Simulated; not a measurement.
**Na$_{2}$Te: which shells make which states**

```xyz
3
Lattice="0.0000 3.6330 3.6330 3.6330 0.0000 3.6330 3.6330 3.6330 0.0000" Properties=species:S:1:pos:R:3 pbc="T T T"
Na    1.8165    1.8165    1.8165
Na    5.4495    5.4495    5.4495
Te    0.0000    0.0000    0.0000
```

Atom numbers follow the list: Na1, Na2, Te3.

The conventional cell has a = 7.266 Å, b = 7.266 Å, c = 7.266 Å, α = 90.00°, β = 90.00°, γ = 90.00°. Around Na (atom 1) lie 4 Te at 3.15 Å. Around Te (atom 3) lie 8 Na at 3.15 Å.

Structure from Materials Project entry mp-2784 (possibly hypothetical), not relaxed further.

Spin–orbit coupling is left out, though it moves levels of the heavy atoms by tenths of an eV or more.

Theory: DFT, LDA, all-electron LAPW, scalar-relativistic.

Sampling and basis: a Γ-centred 7×7×7 k mesh, Fermi–Dirac smearing of 0.01 eV, basis error target 1 meV/atom, no spin polarisation.

Weights are projections on a minimal set of Löwdin-orthogonalised atomic shells, summed over atoms of an element; the rest lies outside that basis, and weights on diffuse cation s shells are inflated where empty shells are missing from it. Energies are in eV from the valence-band top.

Points: W (0.500, 0.250, 0.750), X (0.500, 0.000, 0.500).

| state | character |
| --- | --- |
| W, -8.99 eV | Te 5s 100 % |
| W, -1.25 eV (×2) | ? |
| W, -0.75 eV | ? |
| X, -8.99 eV | Te 5s 100 % |
| X, -1.72 eV | ? |
| X, -0.61 eV (×2) | ? |

(1) Fill in "character" for the row "X, -1.72 eV".

(2) What belongs in the row "W, -0.75 eV", column "character"?

(3) Fill in "character" for the row "X, -0.61 eV (×2)".

(4) Give the missing entry: row "W, -1.25 eV (×2)", column "character".

## Answers

(1) Te 5p 70 %, Na 3s 30 %.

(2) Te 5p 95 %.

(3) Te 5p 98 %.

(4) Te 5p 79 %, Na 3s 21 %.

Timing: the run behind this (3 atoms in its input) needed 20 s of wall time on one thread (processor not recorded). Launch command: `dft run input.yaml --threads 1 --pin off --max-ram 4096MiB --backend cpu --events-out ev --progress --plain --runs-dir out`. The program was a development build.
